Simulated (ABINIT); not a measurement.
# TaC (Fm-3m) in ABINIT: further runs

Aim: see how the results for TaC move with the level of theory and the settings. Levels: r2SCAN, RPBE, rPW86PBE, revPBE+D3(BJ). Tasks: band structure, equation of state.

Everything below comes from runs of ABINIT 10.8.3 (patched build). Logs are shortened: lines on timing, memory, paths and dates and some standing lists are left out, and cuts for length are marked. The log counts tension as positive stress, the text compression.

**1. The crystal as given**

It takes space group Fm-3m (No. 225, cubic). The conventional cell has a = 4.446 Å, b = 4.446 Å, c = 4.446 Å, α = 90.00°, β = 90.00°, γ = 90.00°. Ta (site symmetry m-3m) is surrounded by 6 C at 2.22 Å. Around C (site symmetry m-3m) lie 6 Ta at 2.22 Å.

**2. Band structure, r2SCAN**

run.abi

```
ndtset 2

pp_dirpath "./"
pseudos "Ta.GGA_PBE-JTH.xml, C.GGA_PBE-JTH.xml"

acell 3*1.0
rprim
     0.0000000000     4.2008611750     4.2008611750
     4.2008611750     0.0000000000     4.2008611750
     4.2008611750     4.2008611750     0.0000000000
ntypat 2
znucl 73 6
natom 2
typat 1 2
xred
     0.0000000000     0.0000000000     0.0000000000
     0.5000000000     0.5000000000     0.5000000000

ecut 653.073270 eV
pawecutdg 46.0

ixc -497498
usekden 1
pawxcdev 0

occopt 3
tsmear 0.00183747

nstep 100

iomode 3
prtwf 0
prteig 0
prtebands 0
enunit 1
prtden1 1
prtkden1 1

kptopt1 1
ngkpt1 10 10 10
nshiftk1 1
shiftk1 0.0 0.0 0.0
nband1 13
tolvrs1 1.0e-7

iscf2 -2
getden2 1
getkden2 1
nband2 17
nbdbuf2 2
tolwfr2 1.0e-12
kptopt2 -9
ndivsm2 6
prteig2 1
kptbounds2
     0.0000000000     0.0000000000     0.0000000000
     0.5000000000     0.0000000000     0.5000000000
     0.5000000000     0.2500000000     0.7500000000
     0.3750000000     0.3750000000     0.7500000000
     0.0000000000     0.0000000000     0.0000000000
     0.5000000000     0.5000000000     0.5000000000
     0.6250000000     0.2500000000     0.6250000000
     0.5000000000     0.2500000000     0.7500000000
     0.5000000000     0.5000000000     0.5000000000
     0.3750000000     0.3750000000     0.7500000000
```

Potentials or basis: JTH PAW PBE v2.0.

Run with:

```console
$ abinit run.abi > log 2>&1
```

run.abo:

```text
.Version 10.8.3 of ABINIT
 DATASET    1 : space group Fm -3 m (#225); Bravais cF (face-center cubic)
================================================================================
 Values of the parameters that define the memory need for DATASET  1.
     intxc =       0    ionmov =       0      iscf =      17    lmnmax =      18
     lnmax =       6     mgfft =      30  mpssoang =       3    mqgrid =    3001
     natom =       2  nloc_mem =       2    nspden =       1   nspinor =       1
    nsppol =       1      nsym =      48    n1xccc =       1    ntypat =       2
    occopt =       3   xclevel =       2
       mpw =         857          nfft =       27000          nkpt =          47
 PAW method is used; the additional fine FFT grid is defined by:
   mgfftf=        40    nfftf =     64000
================================================================================
================================================================================

 DATASET    2 : space group Fm -3 m (#225); Bravais cF (face-center cubic)
================================================================================
 Values of the parameters that define the memory need for DATASET  2.
     intxc =       0    ionmov =       0      iscf =      -2    lmnmax =      18
     lnmax =       6     mgfft =      30  mpssoang =       3    mqgrid =    3001
     natom =       2  nloc_mem =       2    nspden =       1   nspinor =       1
    nsppol =       1      nsym =      48    n1xccc =       1    ntypat =       2
    occopt =       3   xclevel =       2
       mpw =         869          nfft =       27000          nkpt =         103
 PAW method is used; the additional fine FFT grid is defined by:
   mgfftf=        40    nfftf =     64000
================================================================================
================================================================================

--------------------------------------------------------------------------------
------------- Echo of variables that govern the present computation ------------
--------------------------------------------------------------------------------
 -outvars: echo values of preprocessed input variables --------
            acell      1.0000000000E+00  1.0000000000E+00  1.0000000000E+00 Bohr
              amu      1.80947900E+02  1.20110000E+01
             ecut      2.40000000E+01 Hartree
           enunit           1
           getden1          0
           getden2          1
          getkden1          0
          getkden2          1
             iscf1         17
             iscf2         -2
                       outvar_i_n : Printing only first  50 k-points.
              ixc     -497498
           jdtset        1    2
                       outvar_i_n : Printing only first  50 k-points.
           kptopt1          1
           kptopt2         -9
         kptrlatt       10    0    0      0   10    0      0    0   10
          kptrlen1     5.94091485E+01
          kptrlen2     3.00000000E+01
            natom           2
            nband1         13
            nband2         17
           nbdbuf1          0
           nbdbuf2          2
           ndtset           2
           ndivsm1          0
           ndivsm2          6
            ngfft          30      30      30
          ngfftdg          40      40      40
             nkpt1         47
             nkpt2        103
            nstep         100
             nsym          48
           ntypat           2
           occopt           3
        pawecutdg      4.60000000E+01 Hartree
         pawxcdev           0
        prtebands           0
           prteig1          0
           prteig2          1
          prtkden           1
            prtwf           0
            rprim      0.0000000000E+00  4.2008611750E+00  4.2008611750E+00
                       4.2008611750E+00  0.0000000000E+00  4.2008611750E+00
                       4.2008611750E+00  4.2008611750E+00  0.0000000000E+00
           shiftk1     0.00000000E+00  0.00000000E+00  0.00000000E+00
           shiftk2     5.00000000E-01  5.00000000E-01  5.00000000E-01
          spgroup         225
           tolvrs1     1.00000000E-07
           tolvrs2     0.00000000E+00
           tolwfr1     0.00000000E+00
           tolwfr2     1.00000000E-12
           tsmear      1.83747000E-03 Hartree
            typat      1  2
          usekden           1
           useylm           1
                       outvars : Printing only first  50 k-points.
           xangst      0.0000000000E+00  0.0000000000E+00  0.0000000000E+00
                       2.2229999985E+00  2.2229999985E+00  2.2229999985E+00
            xcart      0.0000000000E+00  0.0000000000E+00  0.0000000000E+00
                       4.2008611750E+00  4.2008611750E+00  4.2008611750E+00
             xred      0.0000000000E+00  0.0000000000E+00  0.0000000000E+00
                       5.0000000000E-01  5.0000000000E-01  5.0000000000E-01
            znucl       73.00000    6.00000

[... 226 lines left out ...]
dimensions: {natom: 2, nkpt: 103, mband: 17, nsppol: 1, nspinor: 1, nspden: 1, mpw: 869, }
cutoff_energies: {ecut:  24.0, pawecutdg:  46.0, }
electrons: {nelect:   1.70000000E+01, charge:   0.00000000E+00, occopt:   3.00000000E+00, tsmear:   1.83747000E-03, }
meta: {optdriver: 0, ionmov: 0, optcell: 0, iscf: -2, paral_kgb: 0, }
...

 mkfilename : getden/=0, take file _DEN from output of DATASET   1.

 mkfilename : getkden/=0, take file _KDEN from output of DATASET   1.

 Real(R)+Recip(G) space primitive vectors, cartesian coordinates (Bohr,Bohr^-1):
 R(1)=  0.0000000  4.2008612  4.2008612  G(1)= -0.1190232  0.1190232  0.1190232
 R(2)=  4.2008612  0.0000000  4.2008612  G(2)=  0.1190232 -0.1190232  0.1190232
 R(3)=  4.2008612  4.2008612  0.0000000  G(3)=  0.1190232  0.1190232 -0.1190232
 Unit cell volume ucvol=  1.4826717E+02 bohr^3
 Angles (23,13,12)=  6.00000000E+01  6.00000000E+01  6.00000000E+01 degrees

 Coarse grid specifications (used for wave-functions):

 getcut: wavevector=  0.0000  0.0000  0.0000  ngfft=  30  30  30
         ecut(hartree)=     24.000   => boxcut(ratio)=   2.29234

 getcut : COMMENT -
  Note that boxcut > 2.2 ; recall that boxcut=Gcut(box)/Gcut(sphere) = 2
  is sufficient for exact treatment of convolution.
  Such a large boxcut is a waste : you could raise ecut
  e.g. ecut=   31.528960 Hartrees makes boxcut=2

 Fine grid specifications (used for densities):

 getcut: wavevector=  0.0000  0.0000  0.0000  ngfft=  40  40  40
         ecut(hartree)=     46.000   => boxcut(ratio)=   2.20527

 getcut : COMMENT -
  Note that boxcut > 2.2 ; recall that boxcut=Gcut(box)/Gcut(sphere) = 2
  is sufficient for exact treatment of convolution.
  Such a large boxcut is a waste : you could raise ecut
  e.g. ecut=   55.927201 Hartrees makes boxcut=2
[... 711 lines left out ...]
 Non-SCF case, kpt  102 (  0.38750  0.38750  0.72500), residuals and eigenvalues=
  2.93E-13  4.86E-13  7.70E-13  6.71E-13  6.72E-13  4.56E-13  7.41E-13  5.10E-13
  4.56E-13  4.22E-13  5.76E-13  1.11E-13  1.66E-13  4.46E-13  5.41E-13  3.43E-12
  3.11E-07
 -2.4169E+00 -1.1726E+00 -1.1687E+00 -1.1594E+00 -2.8173E-01 -5.4493E-02
 -8.0832E-03  2.3898E-02  1.7607E-01  3.0070E-01  3.3598E-01  4.2687E-01
  4.4384E-01  6.0472E-01  6.5466E-01  7.2277E-01  8.6425E-01
 Non-SCF case, kpt  103 (  0.37500  0.37500  0.75000), residuals and eigenvalues=
  5.45E-13  8.79E-13  7.34E-13  5.03E-13  3.93E-13  6.85E-13  3.36E-13  4.57E-13
  7.58E-13  4.37E-13  6.92E-13  6.15E-13  8.00E-13  5.31E-13  4.88E-13  8.95E-12
  1.41E-06
 -2.4169E+00 -1.1729E+00 -1.1684E+00 -1.1599E+00 -2.8709E-01 -4.2949E-02
 -6.7997E-03  3.2646E-02  1.6276E-01  3.0687E-01  3.3923E-01  4.2381E-01
  4.2794E-01  5.9603E-01  6.5526E-01  7.3715E-01  8.8248E-01

Result for kinetic energy density :

--------------------------------------------------------------------------------
 Total kinetic energy density [Ha/Bohr^3]
)     Maximum=    7.8370E-01  at reduced coord.    0.5000    0.5000    0.5000
)     Minimum=    1.1189E-02  at reduced coord.    0.2500    0.2500    0.2500
   Integrated=    9.3072E+00
--------------------------------------------------------------------------------

--- !ResultsGS
iteration_state: {dtset: 2, }
comment   : Summary of ground state results
lattice_vectors:
- [  0.0000000,   4.2008612,   4.2008612, ]
- [  4.2008612,   0.0000000,   4.2008612, ]
- [  4.2008612,   4.2008612,   0.0000000, ]
lattice_lengths: [   5.94091,    5.94091,    5.94091, ]
lattice_angles: [ 60.000,  60.000,  60.000, ] # degrees, (23, 13, 12)
lattice_volume:   1.4826717E+02
convergence: {deltae:  0.000E+00, res2:  0.000E+00, residm:  9.995E-13, diffor:  0.000E+00, }
etotal    :  -2.28056435E+01
entropy   :   0.00000000E+00
fermie    :   1.84150725E-01
cartesian_stress_tensor: null
pressure_GPa: null
xred      :
- [  0.0000E+00,   0.0000E+00,   0.0000E+00, Ta]
- [  5.0000E-01,   5.0000E-01,   5.0000E-01,  C]
cartesian_forces: null
force_length_stats: {min: null, max: null, mean: null, }
...

 Integrated electronic density in atomic spheres:
 ------------------------------------------------
 Atom  Sphere_radius  Integrated_density
    1        2.41973         10.71227642
    2        1.50737          2.54111653

================================================================================

 ----iterations are completed or convergence reached----

 Mean square residual over all n,k,spin=   51.027E-14; max=  99.950E-14
 reduced coordinates (array xred) for    2 atoms
       0.000000000000      0.000000000000      0.000000000000
       0.500000000000      0.500000000000      0.500000000000

 cartesian coordinates (angstrom) at end:
    1      0.00000000000000     0.00000000000000     0.00000000000000
    2      2.22299999846909     2.22299999846909     2.22299999846909
 length scales=  1.000000000000  1.000000000000  1.000000000000 bohr
              =  0.529177210544  0.529177210544  0.529177210544 angstroms
 Eigenvalues (   eV  ) for nkpt= 103  k points:
 kpt#   1, nband= 17, wtk=  1.00000, kpt=  0.0000  0.0000  0.0000 (reduced coord)
 -65.83541  -31.36400  -31.36400  -31.36400  -10.69325    3.69048    3.69048    3.69048
   4.41214    4.41214    4.41214    5.66697    5.66697   12.14401   15.73067   29.61562
  29.61563
 kpt#   2, nband= 17, wtk=  1.00000, kpt=  0.0294  0.0000  0.0294 (reduced coord)
 -65.83482  -31.37044  -31.36626  -31.36626  -10.65959    3.53148    3.53148    3.64753
   3.86992    4.61784    4.61784    5.68133    6.20616   12.21498   15.81680   29.23591
  29.40336
 kpt#   3, nband= 17, wtk=  1.00000, kpt=  0.0588  0.0000  0.0588 (reduced coord)
 -65.83304  -31.38941  -31.37294  -31.37294  -10.55996    2.99093    3.25900    3.25900
   3.52306    5.02910    5.02910    5.72413    7.06956   12.43320   16.07030   28.40031
  28.40086
 kpt#   4, nband= 17, wtk=  1.00000, kpt=  0.0882  0.0000  0.0882 (reduced coord)
 -65.83017  -31.42004  -31.38384  -31.38384  -10.39871    2.10322    3.00206    3.00206
   3.32885    5.51230    5.51230    5.79454    7.91228   12.81078   16.47769   27.42652
  27.42668
 kpt#   5, nband= 17, wtk=  1.00000, kpt=  0.1176  0.0000  0.1176 (reduced coord)
[... 381 lines left out ...]
   5.63169    7.94615    8.78538   12.14722   13.10431   15.72197   18.02607   19.61627
  21.84152
 kpt# 101, nband= 17, wtk=  1.00000, kpt=  0.4000  0.4000  0.7000 (reduced coord)
 -65.76988  -31.93096  -31.76952  -31.53432   -7.49649   -1.86248   -0.26104    0.40879
   5.19847    8.04546    8.97271   11.81194   12.60342   16.28135   17.85246   19.55291
  22.69670
 kpt# 102, nband= 17, wtk=  1.00000, kpt=  0.3875  0.3875  0.7250 (reduced coord)
 -65.76833  -31.90889  -31.80106  -31.54919   -7.66618   -1.48284   -0.21996    0.65030
   4.79103    8.18260    9.14242   11.61570   12.07754   16.45517   17.81409   19.66748
  23.51739
 kpt# 103, nband= 17, wtk=  1.00000, kpt=  0.3750  0.3750  0.7500 (reduced coord)
 -65.76740  -31.91751  -31.79346  -31.56191   -7.81217   -1.16871   -0.18503    0.88834
   4.42894    8.35043    9.23085   11.53259   11.64487   16.21889   17.83060   20.05892
  24.01358

== END DATASET(S) ==============================================================
================================================================================

 -outvars: echo values of variables after computation  --------
            acell      1.0000000000E+00  1.0000000000E+00  1.0000000000E+00 Bohr
           etotal1    -2.2805643512E+01
            fcart1    -0.0000000000E+00 -0.0000000000E+00 -0.0000000000E+00
                      -0.0000000000E+00 -0.0000000000E+00 -0.0000000000E+00
            rprim      0.0000000000E+00  4.2008611750E+00  4.2008611750E+00
                       4.2008611750E+00  0.0000000000E+00  4.2008611750E+00
                       4.2008611750E+00  4.2008611750E+00  0.0000000000E+00
           strten1    -1.8812603267E-04 -1.8812603267E-04 -1.8812603267E-04
                       0.0000000000E+00  0.0000000000E+00  0.0000000000E+00
           xangst      0.0000000000E+00  0.0000000000E+00  0.0000000000E+00
                       2.2229999985E+00  2.2229999985E+00  2.2229999985E+00
             xred      0.0000000000E+00  0.0000000000E+00  0.0000000000E+00
                       5.0000000000E-01  5.0000000000E-01  5.0000000000E-01
 Calculation completed.
```

It took 3.4 min on 1 thread of Arm Neoverse V1, shared host; peak memory 0.13 GiB.

Results:

| Quantity | Value |
| --- | --- |
| Free energy | -620.5732 eV |
| Pressure | 5.5 GPa |
| Band gap on the k mesh | none (metal or under the smearing width) |
| Valence electrons inside the program's atomic spheres | Ta 10.71; C 2.54 |

Levels at the corners of the path, in eV from the Fermi level:
```tsv
point	band 6	band 7	band 8	band 9	band 10	band 11
Γ	-1.32	-1.32	-1.32	-0.60	-0.60	-0.60
X	-4.94	-4.64	-1.96	-1.96	2.67	4.30
W	-5.61	-5.26	-5.26	1.73	1.73	4.31
K	-6.18	-5.20	-4.12	-0.58	3.34	4.22
Γ	-1.32	-1.32	-1.32	-0.60	-0.60	-0.60
L	-9.12	-5.82	-5.82	2.89	2.89	3.98
U	-6.18	-5.20	-4.12	-0.58	3.34	4.22
W	-5.61	-5.26	-5.26	1.73	1.73	4.31
L	-9.12	-5.82	-5.82	2.89	2.89	3.98
K	-6.18	-5.20	-4.12	-0.58	3.34	4.22
```

Caveat: totals of a meta-GGA on PAW files have another zero than those of a GGA; the PAW data sets were made with another functional, which shifts forces and pressure a little; spin-orbit coupling is left out, which moves the levels of the heavy elements.

(Part 1 of 2 ends here.)
